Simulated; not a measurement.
Method: DFT r2SCAN, scalar-relativistic, plane waves, PAW. All cells share a 500 eV cutoff and Γ-centred k meshes spaced at most 0.3 Å⁻¹ (0.19 for metals, 2π included).

Temperature and zero-point effects are left out. The comparison covers the computed candidates alone. For metals, differences of a few meV/atom aren't resolved. Spin–orbit coupling is left out. No run is spin-polarised.

15 distinct structures were compared, and only named types are asked about.

**Question.** Which is lower for Ir, the dhcp or the omega structure, and by how much?

**Answer.** The dhcp structure, by 319 meV/atom. It takes 14.2 Å³/atom against 14.6.

**Question.** Which is lower for Ir, the simple hexagonal or the beta-tungsten (A15) structure, and by how much?

**Answer.** The beta-tungsten (A15) structure, by 28 meV/atom. It takes 14.8 Å³/atom against 15.6.

**Question.** Which is lower for Ir, the dhcp or the samarium (9R) structure, and by how much?

**Answer.** The dhcp structure, by 17 meV/atom. It takes 14.2 Å³/atom against 14.2.

Run times: 24 of the runs behind this (r2SCAN cell relaxation) took 5.5 s to 9.4 min of wall time each (median 94 s), on 1 to 8 threads of various Arm Neoverse and Intel Xeon processors (where recorded). Some hosts were shared, so the times are rough. The program was a development build.
